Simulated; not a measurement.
Crystal: LaF3.

```
La F
1.0
     0.00000    2.93164    2.93164
     2.93164    0.00000    2.93164
     2.93164    2.93164    0.00000
La F
1 3
Direct
  0.00000 0.00000 0.00000
  0.75000 0.75000 0.75000
  0.25000 0.25000 0.25000
  0.50000 0.50000 0.50000
```

Measurements of this composition are mostly on another form, of space group No. 165.

| Property | Result |
| --- | --- |
| Program | unnamed code |
| Task | relaxation of cell and atoms |
| Functional | BLYP |
| Potentials or basis | built-in PAW |
| Cutoff | 420 eV (not typed: the program's choice for these potentials) |
| k mesh | 8 × 8 × 8 |
| Occupations | gaussian, width 0.1 eV |
| Spin | no spin polarisation |

At the start: volume 12.60 Å³/atom.

**Question.** Where does the relaxation end?

**Answer.** It ends after 6 steps and the volume is 13.06 Å³/atom (+3.7 %); space group Fm-3m (No. 225, to 0.05 Å).

The path:
```
step  energy change (eV)  largest force (eV/Å)  volume (Å³)
   1              0.0000                0.0000        50.39
   2             -0.0146                0.0000        52.16
   3             -0.0150                0.0000        52.09
   4             -0.0258                0.0000        52.09
   5             -0.0252                0.0000        52.25
   6             -0.0263                0.0000        52.25
```

Final structure:
```yaml
crystal:
  lattice:
    - [0.00000, 2.96719, 2.96719]
    - [2.96719, 0.00000, 2.96719]
    - [2.96719, 2.96719, 0.00000]
  atoms:
    - { symbol: La, position: [0.00000, 0.00000, 0.00000] }
    - { symbol: F, position: [0.75000, 0.75000, 0.75000] }
    - { symbol: F, position: [0.25000, 0.25000, 0.25000] }
    - { symbol: F, position: [0.50000, 0.50000, 0.50000] }
```

Caveat: the plane-wave basis is chosen anew once the cell has moved, so the energies of steps on either side of that aren't comparable; the pressure holds a Pulay correction of +0.8 GPa for the finite cutoff; the PAW data sets come from PBE, with cores solved anew for the run's functional, which leaves a small shift of forces and pressure.

Timing: the BLYP cell relaxation behind this (4 atoms in its input) took 4.5 s of wall time on 2 threads of AMD EPYC 7R13 (Zen 3), with a peak memory of 0.42 GiB. Launch command: `dft run input.yaml --threads 2 --pin off --max-ram 5632MiB --backend cpu --events-out ev --progress --plain --runs-dir out`. The host was shared, and the program was a development build.
